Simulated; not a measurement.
Runs of the program on Al2O3. Symmetry: R-3, No. 148, trigonal system. The conventional cell has a = 4.798 Å, b = 4.798 Å, c = 13.388 Å, α = 90.00°, β = 90.00°, γ = 120.00°. Al (site symmetry 3) has 6 O at 1.83 to 2.00 Å as nearest neighbours. Al (site symmetry -3) is surrounded by 6 O at 1.92 Å. Around Al (site symmetry -3) lie 6 O at 1.91 Å. O (site symmetry 1) is surrounded by 4 Al at 1.83 to 2.00 Å. Measurements of this composition are mostly on another form, of space group No. 167.

```tsv
potentials or basis	cutoff (eV)	gap on the mesh (eV)	pressure (GPa)	relaxed volume (Å³/atom)	largest force (eV/Å)
built-in PAW	420	5.66	0.0	9.21	-
NC	1240	5.69	0.0	9.21	-
built-in PAW earlier set	930	5.67	0.0	9.22	-
PseudoDojo standard (PBE files)	1143	(b)	0.0	9.17	-
PseudoDojo stringent (PBE files)	1252	5.74	0.0	9.18	0.01
built-in PAW earlier set	1050	5.67	0.0	9.22	-
SPMS NC	1034	(a)	0.0	9.20	-
SSSP efficiency PAW	680	(c)	0.0	9.24	0.01
```

Alike in all rows: task relaxation of cell and atoms; level PBE; no spin polarisation; cell relaxed; k mesh 7 × 7 × 7; smearing fermi-dirac 0.05 eV.

Fill in the values left out.

(a) 5.73; (b) 5.77; (c) 5.63.

Caveats: odd divisions of the mesh miss points on the zone boundary, where band edges often lie, so the gap on the mesh can be too wide; the plane-wave basis is chosen anew once the cell has moved, so the energies of steps on either side of that aren't comparable.

A k mesh can miss the band edges.

The runs don't all hold the same shells in valence.

Run times: 8 timed runs behind this (PBE cell relaxation; inputs of 10 atoms) took 22 to 98 s of wall time each (median 70 s), on 4 threads of Arm Neoverse V2. Launch command: `dft run input.yaml --threads 4 --pin off --max-ram 11264MiB --backend cpu --events-out ev --progress --plain --runs-dir out`. The hosts were shared with other jobs. The program was a development build.
